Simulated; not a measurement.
Theory: DFT PBE, scalar-relativistic, plane waves, PAW. All cells share a 420 eV cutoff and Γ-centred k meshes spaced about 0.3 Å⁻¹ or finer (0.25 for metals, 2π included). No spin polarisation in the final relaxations.

All energies are static (0 K, no zero-point motion). All come from trial cells, and lower structures may exist.

Problem. Which of these relaxed structures of TeRh is the lowest in energy?
A.

```
CELL_PARAMETERS angstrom
4.02854 0.00000 0.00000
0.00000 4.02854 0.00000
0.00000 0.00000 6.10052
ATOMIC_POSITIONS crystal
Te 0.00000 0.50000 0.72769
Te 0.50000 0.00000 0.27231
Rh 0.50000 0.50000 0.00000
Rh 0.00000 0.00000 0.00000
```

B.

```
CELL_PARAMETERS angstrom
0.00000 2.95948 2.95948
2.95948 0.00000 2.95948
2.95948 2.95948 0.00000
ATOMIC_POSITIONS crystal
Te 0.25000 0.25000 0.25000
Rh 0.00000 0.00000 0.00000
```

Solution. A. It has the anti-litharge type, space group P4/nmm (No. 129); the next, B, with the zinc blende type, space group F-43m (No. 216), lies 227 meV/atom higher. Counting Te atoms around Rh (those within 1.25 times the shortest such distance or 1.15 times the sum of covalent radii), the lowest and the next both have Rh 4.

Weakly bound directions are ill-defined at this level, which has no dispersion term (P4/nmm), and this can change margins and order among such cells. Spin–orbit coupling, which can matter for Te, is left out. Cells relaxed within their symmetry can be saddle points. A cell as deposited in COD, relaxed alike (P6_3/mmc), lies 10 meV/atom below the lowest cell that the search refined. Some types were kept out of the candidates beforehand, so the set may lack a known form.

Timing: 5 of the runs behind this (PBE cell relaxation; inputs of 2 to 4 atoms) took 12 to 86 s of wall time each (median 52 s), on one thread of Intel Xeon at 2.7 GHz. Launch command: `dft run input.yaml --threads 1 --pin off --max-ram 2560MiB --backend cpu --events-out ev --progress --plain --runs-dir out`. The hosts were shared with other jobs. The program was a development build.
